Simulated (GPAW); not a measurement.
Runs of GPAW 26.7.0 on Ti. Symmetry: Im-3m, No. 229, cubic system. The conventional cell has a = 3.282 Å, b = 3.282 Å, c = 3.282 Å, α = 90.00°, β = 90.00°, γ = 90.00°. Ti (site symmetry m-3m) has 8 Ti at 2.84 Å as nearest neighbours. This isn't the form of Ti at room conditions, which is hcp.

```tsv
task	level	potentials or basis	U	cell	k mesh	cutoff (eV)	smearing	maxiter	hybrids on these orbitals	eigensolver	band path	band points	mesh quality	gap on the mesh (eV)	pressure (GPa)	relaxed volume (Å³/atom)
single point	HSE06	GPAW PAW data sets (gpaw-data 1.2.1), pw	-	as given	5 × 5 × 5	450	fermi-dirac 0.05 eV	60	-	-	-	-	coarse	none	-	-
one-shot levels on a semilocal density	LDA	the program's PAW data sets (release 1.2.1) made for this functional, pw	-	as given	7 × 7 × 7	500	fermi-dirac 0.05 eV	150	["HSE06", "PBE0", "EXX"]	-	-	-	coarse	none	-9.9	-
band structure	BLYP	PAW data sets generated in the run's folder for this functional, pw	-	as given	11 × 11 × 11	600	fermi-dirac 0.05 eV	150	-	davidson	GHNGPH,PN	80	not flagged	-	(a)	-
relaxation of cell and atoms	PBEsol+D3	PAW data sets generated in the run's folder for this functional, pw	-	relaxed	11 × 11 × 11	600	fermi-dirac 0.05 eV	150	-	-	-	-	not flagged	none	0.0	15.75
single point	PBEsol	PAW data sets generated in the run's folder for this functional, pw	-	as given	11 × 11 × 11	600	fermi-dirac 0.05 eV	150	-	-	-	-	not flagged	none	-7.2	-
single point	LDA	the program's PAW data sets (release 1.2.1) made for this functional, pw	-	as given	11 × 11 × 11	600	gaussian 0.05 eV	150	-	-	-	-	not flagged	none	-11.7	-
relaxation of cell and atoms	BLYP	PAW data sets generated in the run's folder for this functional, pw	-	relaxed	11 × 11 × 11	600	fermi-dirac 0.05 eV	150	-	davidson	-	-	not flagged	none	0.0	(b)
```

Alike in all rows: no spin polarisation.

Task: Fill in the values left out.

Result: (a) -0.9; (b) 17.52.

Caveats: some runs use coarse meshes; the real-space grid changes only in steps as the cell moves (some runs); the PAW data sets were made with another functional, which shifts forces and pressure a little (some runs); the cutoff is short for stress and forces, so pressures can be off by a GPa or more (some runs); one-shot exact exchange on a metal's smeared states is rough (some runs); pairwise dispersion overbinds metals, which lowers pressure and volume (some runs).

A k mesh can miss the band edges.

A gap of «none» marks a metal or a gap under the smearing width.

Not every run made on this cell is shown here.

Run times: 7 timed runs behind this took 8.5 s to 24 min of wall time each (median 29 s), on one thread of various AMD EPYC, Arm Neoverse and Intel Xeon processors. Of these: LDA single point, 8.5 s; PBEsol single point, 20 s; BLYP band structure, 24 s; PBEsol+D3 cell relaxation, 29 s; BLYP cell relaxation, 33 s; HSE06 single point, 24 min. Each time covers all that its run computed. The hosts were shared, so the times are rough.
